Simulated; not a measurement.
The system is SiO2.

```xyz
12
Lattice="-5.1085 3.9790 2.4783 5.1085 -3.9790 2.4783 5.1085 3.9790 -2.4783" Properties=species:S:1:pos:R:3 pbc="T T T"
Si    4.0681   -2.8378    2.4783
Si    1.0404    6.8167    0.0000
Si    6.1489    1.1412    0.0000
Si   -1.0404    2.8378    2.4783
O     0.0000    0.0000    4.4891
O     0.0000    3.9790    2.0108
O     7.6628    0.6006   -0.2060
O    -2.5543    3.3784    2.2722
O     4.2980   -1.5167    1.5624
O     5.9190    1.5167    1.5624
O     5.9190    2.4623   -0.9158
O    -0.8105    1.5167    1.5624
```

```yaml
Program: an electronic-structure code
Task: relaxation of cell and atoms
Functional: PBEsol
Dispersion: D3(BJ)
Potentials_or_basis: built-in PAW
Cutoff: "420 eV (not typed: the program's choice for these potentials)"
k_mesh: 6 × 6 × 6
Occupations: fermi-dirac, width 0.05 eV
Spin: no spin polarisation
```

At the start: volume 16.79 Å³/atom.

Task: Where does the relaxation end?

Result: It ends after 16 steps and the volume is 17.47 Å³/atom (+4.0 %); space group Ima2 (No. 46, to 0.05 Å).

The path:
| step | energy change (eV) | largest force (eV/Å) | volume (Å³) |
| --- | --- | --- | --- |
| 1 | 0.0000 | 0.2580 | 201.50 |
| 2 | -0.0086 | 0.1865 | 201.92 |
| 3 | -0.0231 | 0.0824 | 203.81 |
| 4 | -0.0210 | 0.0435 | 205.81 |
| 5 | -0.0199 | 0.0313 | 206.55 |
| 6 | -0.0203 | 0.0424 | 206.41 |
| 7 | -0.0201 | 0.0005 | 206.54 |
| 8 | -0.0415 | 0.0015 | 206.54 |
| 9 | -0.0398 | 0.0048 | 208.10 |
| 10 | -0.0378 | 0.0168 | 208.91 |
| 11 | -0.0379 | 0.0141 | 208.86 |
| 12 | -0.0380 | 0.0004 | 208.84 |
| 13 | -0.0466 | 0.0010 | 208.84 |
| 14 | -0.0458 | 0.0033 | 209.30 |
| 15 | -0.0449 | 0.0061 | 209.64 |
| 16 | -0.0474 | 0.0061 | 209.64 |

Final structure:
```
Si O
1.0
    -4.99333    4.17850    2.51189
     4.99333   -4.17850    2.51189
     4.99333    4.17850   -2.51189
Si O
4 8
Direct
  0.14692 0.90366 0.05120
  0.85246 0.09572 0.94880
  0.14692 0.59572 0.74326
  0.85246 0.40366 0.25674
  0.92281 0.92281 0.00000
  0.92281 0.42281 0.50000
  0.05498 0.71651 0.83847
  0.87804 0.21651 0.16153
  0.10009 0.73637 0.23057
  0.50580 0.86952 0.76943
  0.10009 0.36952 0.86372
  0.50580 0.23637 0.13628
```

Caveat: the plane-wave basis is chosen anew once the cell has moved, so the energies of steps on either side of that aren't comparable; the pressure holds a Pulay correction of +0.5 GPa for the finite cutoff; the PAW data sets come from PBE, with cores solved anew for the run's functional, which leaves a small shift of forces and pressure.

The PBEsol+D3(BJ) cell relaxation behind this (12 atoms in its input) needed 3.5 min (wall time) on 4 threads of Arm Neoverse V1, with a peak memory of 0.73 GiB. The command was `dft run input.yaml --threads 4 --pin off --max-ram 11264MiB --backend cpu --events-out ev --progress --plain --runs-dir out`. The host was shared, and the program was a development build.
